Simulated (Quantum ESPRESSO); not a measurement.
## CsCdF3 under changes of volume

One of the cells (18.065 Å³/atom); the others are scaled copies at fixed shape and fractional positions:

```
CELL_PARAMETERS angstrom
4.48681 0.00000 0.00000
0.00000 4.48681 0.00000
0.00000 0.00000 4.48681
ATOMIC_POSITIONS crystal
Cs 0.00000 0.00000 0.00000
Cd 0.50000 0.50000 0.50000
F 0.50000 0.50000 0.00000
F 0.50000 0.00000 0.50000
F 0.00000 0.50000 0.50000
```

The cell is a database's computed one.

```yaml
Program: Quantum ESPRESSO 7.5
Functional: PBEsol
Potentials_or_basis: GBRV 1.5 PBEsol
Cutoff: 612 eV
Density_cutoff: 4898 eV
k_mesh: 6 × 6 × 6
Occupations: fermi-dirac, width 0.05 eV
Spin: no spin polarisation
```

| volume (Å³/atom) | energy over the lowest point (meV/atom) | pressure (GPa) | gap on the mesh (eV) |
| --- | --- | --- | --- |
| 16.981 | 8.57 | 3.4 | 3.24 |
| 17.343 | 2.60 | 1.8 | 3.20 |
| 17.704 | 0.00 | 0.4 | 3.17 |
| 18.065 | ? | ? | ? |
| 18.427 | 3.39 | -1.9 | 3.09 |
| 18.788 | 8.73 | -2.9 | 3.06 |
| 19.149 | 16.13 | -3.7 | 3.02 |

What does the run at 18.065 Å³/atom give?

Energy over the lowest point 0.38 meV/atom; pressure -0.8 GPa; gap on the mesh 3.13 eV.

Worked out: A Birch-Murnaghan fit of order 3 (a polynomial in V^(-2/3)) to the other rows has its minimum at 17.83 Å³/atom with B0 = V·E''(V) = 62 GPa and B' = 5.0. It gives 0.37 meV/atom at 18.065 Å³/atom, against the run's 0.38, and -dE/dV = -0.8 GPa, against -0.8. A straight line through the other rows of the gap, of slope -1.82 eV per unit of ln V, gives 3.13 eV, against the run's 3.13.

Energies are extrapolated to zero smearing.

Caveats: spin-orbit coupling is left out, which moves the levels of the heavy elements.

A mesh can miss the band edges.

Run times: 7 timed runs behind this (PBEsol single point; inputs of 5 atoms) took 28 to 38 s of wall time each (median 32 s), on 2 MPI ranks of Intel Xeon Platinum 8259CL (Skylake/Cascade Lake). Launch command: `OMP_NUM_THREADS=1 mpirun -n 2 pw.x -nk 2 -in pw.in > pw.out`. The hosts were shared with other jobs, which can slow a run.
